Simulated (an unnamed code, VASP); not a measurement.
# Cross-check of LiF (V_K centre (self-trapped hole) in LiF) between VASP and the unnamed code, part 2 of 2

One calculation is typed for both programs; each brings its own data sets. How far apart do they land? Of the first pair: The structure shown is the start of the unnamed-code relaxation below; VASP solves that cell, so the two are compared at the walk's first step.

VASP 6.6.1 and the unnamed code.

So far: The starting structure; the unnamed code: relaxation, PBE0 form with 10 % exact exchange; VASP: single point, PBE0 form with 10 % exact exchange, start cell, pair 1.

In doubt: the hybrid run may have settled on a false gap or state (step 2), so the values of those runs are not to be relied on.

### 4. Comparison

Known differences besides the potentials themselves: exact exchange at q = 0 is treated differently, which shows on coarse meshes; VASP keeps PBE cores, the unnamed code makes them for the functional; the cutoff is 420 eV in the unnamed code and 650 eV in VASP (PREC = Accurate, projectors in real space); VASP takes a coarser grid for exact exchange (PRECFOCK = Fast). Total energies have different zeros and are not compared.

Forces on 7 of the 32 atoms, those with the largest forces and the largest differences (eV/Å; atoms numbered as in POSCAR):

| atom | unnamed code x, y, z | VASP x, y, z |
| --- | --- | --- |
| Li6 | -0.011, 1.427, -1.464 | -0.011, 1.454, -1.495 |
| Li7 | 0.022, -1.095, 1.260 | 0.021, -1.105, 1.282 |
| Li14 | 0.023, -0.668, 0.070 | 0.027, -0.651, 0.068 |
| Li15 | 0.024, 0.676, -0.106 | 0.024, 0.662, -0.104 |
| Li16 | 0.039, -0.095, 0.646 | 0.040, -0.090, 0.630 |
| F18 | 0.052, -1.978, -1.829 | 0.051, -2.047, -1.901 |
| F27 | -0.006, 1.706, 2.002 | -0.006, 1.761, 2.082 |

The forces differ by 16 meV/Å r.m.s., which is 3.0 % of the r.m.s. force of 0.528 eV/Å (both taken over all components). Moments aren't recorded for both runs of this pair, so they may hold unlike magnetic states. The cell carries a charge of +1 e against a uniform background, so its pressure also hangs on how the neutralising background is counted, and in a defect's cell a gap may be the spacing between its levels.

### 5. The unnamed code: relaxation, PBE0 form with 10 % exact exchange

This run makes the geometry at which the two programs are then compared.

The structure compared here is the end of the unnamed-code relaxation.

This is the run of step 2 again, met here at its other cell.

### 6. VASP: single point, PBE0 form with 10 % exact exchange, relaxed atoms in a fixed cell, pair 2

The same cell, functional, mesh and smearing now go to VASP, with its own data sets.

The run reads the wave functions of an earlier VASP run, which isn't shown here.

File INCAR:

```
SYSTEM = LiF
PREC = Accurate
ENCUT = 650
EDIFF = 1E-06
NELM = 100
ISMEAR = -1
SIGMA = 0.01
LREAL = Auto
ALGO = Normal
LHFCALC = .TRUE.
AEXX = 0.1
GGA = PE
LASPH = .TRUE.
NELECT = 159
NBANDS = 101
ISPIN = 2
MAGMOM = -0 -0 -0 -0 -0 -0 -0 -0 -0 -0 -0 -0 -0 -0 -0 -0 0.06 0.06 0.06 0.06 0.06 0.06 0.06 0.06 0.06 0.06 0.06 0.06 0.06 0.06 0.06 0.06
PRECFOCK = Fast
LORBIT = 11
LWAVE = .FALSE.
LCHARG = .FALSE.
ISIF = 2
NUPDOWN = 1
```

File POSCAR:

```
LiF
1.0
   -4.0671287600      4.0671287600      4.0671287600
    4.0671287600     -4.0671287600      4.0671287600
    4.0671287600      4.0671287600     -4.0671287600
Li F
16 16
Direct
    0.0000136528      0.0000882799      0.9995661201
    0.0000646229      0.2502177286      0.7497125856
    0.0000400264      0.5003402315      0.4998547408
    0.0000590956      0.7502596549      0.2497438509
    0.2498858782      0.0000297323      0.7498044038
    0.2504225601      0.2503119216      0.5000235159
    0.2499635830      0.5001935940      0.2496065462
    0.2504827201      0.7504093254      0.9999750128
    0.5006728722      0.0002249820      0.5001684019
    0.5006228627      0.2502363177      0.2501585686
    0.5006473651      0.5004018645      0.0003209204
    0.5006154236      0.7503488480      0.7502822291
    0.7505781951      0.0003068655      0.2502348001
    0.7501354677      0.2501127032      0.9999335598
    0.7508435294      0.5004363260      0.7502366620
    0.7502129322      0.7501694407      0.4999192108
    0.0004185319      0.0001823606      0.5001440052
    0.0003891140      0.2502314761      0.2500791641
    0.0003450845      0.5002189214      0.0000242376
    0.0004214863      0.7501884607      0.7501191412
    0.2501021853      0.0001552173      0.2499122215
    0.2505686448      0.2504048877      0.0001596412
    0.2501267179      0.5000979147      0.7498626044
    0.2505704156      0.7503182253      0.5000602466
    0.5002870250      0.0003646513      0.9998238629
    0.5003228868      0.2503126267      0.7499004412
    0.5003594761      0.5003336666      0.4999177892
    0.5002765863      0.7503559033      0.2498251159
    0.7505216759      0.0003517403      0.7500122040
    0.7500986493      0.2501168092      0.4997800238
    0.7505217673      0.5004177758      0.2500706193
    0.7501108068      0.7502224835      0.9998879648
```

File KPOINTS:

```
Automatic mesh
0
Gamma
1 1 1
0 0 0
```

Potentials, in the order of the species: Li_sv and F (PBE family, release 64).

Command:

```console
export OMP_NUM_THREADS=3
mpirun -np 1 vasp_gam
```

Numbers of over 12 decimals in the logs are rounded to 6 here.

Output:

```text
[... set-up lines as in an earlier step ...]
 entering main loop
       N       E                     dE             d eps       ncg     rms          rms(c)
DAV:   1    -0.167172003561E+03   -0.16717E+03   -0.40032E-01   456   0.320E+00    0.482E-01
DAV:   2    -0.167199137252E+03   -0.27134E-01   -0.38321E-02   568   0.691E-01    0.144E+00
DAV:   3    -0.167388659703E+03   -0.18952E+00   -0.33467E-02   472   0.940E-01    0.919E-01
DAV:   4    -0.167392688483E+03   -0.40288E-02   -0.53549E-03   480   0.288E-01    0.532E-01
[...]
DAV:  10    -0.167389065801E+03    0.83514E-05   -0.31398E-06   352   0.883E-03    0.165E-02
DAV:  11    -0.167389063366E+03    0.24352E-05   -0.12681E-06   232   0.547E-03    0.930E-03
DAV:  12    -0.167389062740E+03    0.62596E-06   -0.57776E-07   256   0.357E-03
   1 F= -.16738906E+03 E0= -.16738906E+03  d E =-.869649E-11  mag=     1.0000
```

OUTCAR, selected parts (step 6):

```text
  Total       -9.1155590     -9.2959442    -10.2685996      2.4301439      0.6813312     -0.7261988
  in kB      -54.2712886    -55.3452474    -61.1361444     14.4683437      4.0564405     -4.3235686
  external PRESSURE =     -56.9175601 kB  Pullay stress =       0.0000000 kB

 POSITION                                       TOTAL-FORCE (eV/Angst)
 -----------------------------------------------------------------------------------
      4.06567      4.06506     -4.06495         0.001777      0.002362      0.003934
      4.06658      2.03177     -2.03125        -0.000279      0.003181      0.003642
      4.06776     -0.00181      0.00214        -0.002092      0.002573      0.003100
      4.06690     -2.03542      2.03590        -0.000147      0.001915      0.003152
      2.03335      4.06575     -2.03311         0.000708      0.000824      0.006542
      2.03321      2.03411      0.00289        -0.000230      0.000606      0.002687
      2.03290     -0.00254      2.03580        -0.000923      0.002780      0.002162
      6.10029      2.03376      0.00373        -0.000708      0.000970      0.000787
     -0.00114      4.06964      0.00297         0.000792     -0.002273      0.001095
     -0.00093      2.03578      2.03641         0.000813     -0.002886      0.001319
      0.00031      0.00230      4.07009        -0.001913     -0.002521      0.000358
      4.06719      2.03580      2.03634        -0.001881     -0.001538      0.001011
     -2.03371      4.06919      2.03621        -0.000891     -0.000978      0.002899
      2.03320      6.10052      0.00128        -0.000185     -0.000125      0.003887
[...]
-----------------------------------------------------------------------------------
    total drift:                               -0.002027      0.000145      0.013801

  FREE ENERGIE OF THE ION-ELECTRON SYSTEM (eV)
  ---------------------------------------------------
  free  energy   TOTEN  =      -167.3890627396 eV

  energy  without entropy=     -167.3890627396  energy(sigma->0) =     -167.38906274

 magnetization (x)
# of ion       s       p       d       tot
------------------------------------------
    1       -0.000  -0.000   0.000  -0.000
    2       -0.000  -0.000   0.000  -0.000
    3       -0.000  -0.000   0.000  -0.000
    4       -0.000  -0.000   0.000  -0.001
    5       -0.000  -0.000   0.000  -0.001
    6       -0.000  -0.000   0.000  -0.001
    7       -0.000  -0.000   0.000  -0.001
    8       -0.000  -0.000   0.000  -0.001
    9       -0.000  -0.000   0.000  -0.001
   10       -0.000  -0.000   0.000  -0.001
   11       -0.000  -0.000   0.000  -0.001
   12       -0.000  -0.000   0.000  -0.001
   13       -0.000  -0.000   0.000  -0.000
[...]
--------------------------------------------------
tot          0.002   0.938   0.000   0.940

[... 1 part as in an earlier step ...]

[... 2 further parts left out ...]
[key lines of the parts left out:]
E-fermi :  -1.9186
```

The run ends at a pressure of -5.69 GPa, with forces up to 0.0070 eV/Å.

### 7. Differences

What differs besides the data sets and the points named for the pairs above, as far as they apply: site moments are counted in spheres of each program's own size. Total energies have different zeros and are not compared.

Compared:

| quantity | unnamed code | VASP | difference |
| --- | --- | --- | --- |
| total moment, fixed by the input (μB) | 1.00 | 1.00 | 0.00 |
| moment on F21 (μB) | 0.06 | 0.06 | 0.00 |
| moment on F24 (μB) | 0.06 | 0.06 | 0.00 |
| moment on F25 (μB) | 0.06 | 0.06 | 0.00 |
| moment on F26 (μB) | 0.06 | 0.06 | 0.00 |
| moment on F22 (μB) | 0.06 | 0.06 | 0.00 |
| moment on F18 (μB) | 0.06 | 0.06 | 0.00 |
| moment on F27 (μB) | 0.06 | 0.06 | 0.00 |
| moment on F23 (μB) | 0.06 | 0.06 | 0.00 |

The largest component of a force difference here is 5 meV/Å. The cell carries a charge of +1 e against a uniform background, so its pressure also hangs on how the neutralising background is counted, and in a defect's cell a gap may be the spacing between its levels.

### 8. Outcome

- r.m.s. force difference (single point, PBE0 form with 10 % exact exchange, start cell, pair 1): 3.0 % of the r.m.s. force
- difference in moment on F26 (single point, PBE0 form with 10 % exact exchange, relaxed atoms in a fixed cell, pair 2): 0.0040 μB

What this shows: The r.m.s. force difference is 3.0 % of the r.m.s. force (single point, PBE0 form with 10 % exact exchange, start cell, pair 1), at about the 3 % picked in this series as the mark of a large difference. What causes the difference of the single point, PBE0 form with 10 % exact exchange, start cell, pair 1 pair stays open here. Such differences can come from data sets, numerical settings and the points named under the comparisons, not from the functional's error against experiment.

[Lines on the potential files, build, host, timing and source positions are cut from VASP's logs without a mark.]

[Logs are printed without paths, hosts, clocks, repeated set-up lines and the standing remarks that a program may print on its own settings, such as how far it seeks lower states.]

[Hosts, paths, dates, database ids (printed as entryN), source tags and the programs' standing remarks are cut or masked in the printed files.]

[VASP runs that did not converge can be left out without a line of their own.]
